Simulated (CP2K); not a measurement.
ScIn3: single point with PBE

The system is ScIn3.

```
In Sc
1.0
     4.46000    0.00000    0.00000
     0.00000    4.46000    0.00000
     0.00000    0.00000    4.46000
In Sc
3 1
Direct
  0.50000 0.50000 0.00000
  0.50000 0.00000 0.50000
  0.00000 0.50000 0.50000
  0.00000 0.00000 0.00000
```

- Program: CP2K 2026.2
- Task: single point
- Functional: PBE
- Potentials or basis: POTENTIAL_UZH In GTH-PBE-q13, Sc GTH-PBE-q11; TZVP-MOLOPT-PBE-GTH basis
- Density cutoff: 6123 eV
- k mesh: 6 × 6 × 6
- Occupations: fermi-dirac, width 0.05 eV
- Spin: no spin polarisation

The pressure is 3.8 GPa, the band gap on the k mesh is none (metal or under the smearing width) and the mulliken charges are In -0.21; Sc +0.63 e. The hirshfeld charges are In +0.01; Sc -0.04 e.

Levels at points of the mesh, in eV from the Fermi level:
```tsv
k point	band 23	band 24	band 25	band 26	band 27	band 28
(0.00, 0.00, 0.00)	-2.02	-2.02	-2.02	1.34	1.34	1.34
(0.00, 0.00, 0.50)	-1.47	-1.00	-0.94	1.24	1.24	1.24
(0.00, 0.50, 0.50)	-4.12	-0.40	-0.40	1.11	1.56	1.61
(0.50, 0.50, 0.50)	-4.24	-3.05	-3.05	-3.05	1.37	1.84
```

Wall time 3.1 min on 1 thread of Arm Neoverse N1 (shared host), peak memory 0.65 GiB.

Caveat: Mulliken charges move with the basis; the basis of atomic orbitals isn't converged, which shifts pressures, moduli and gaps.
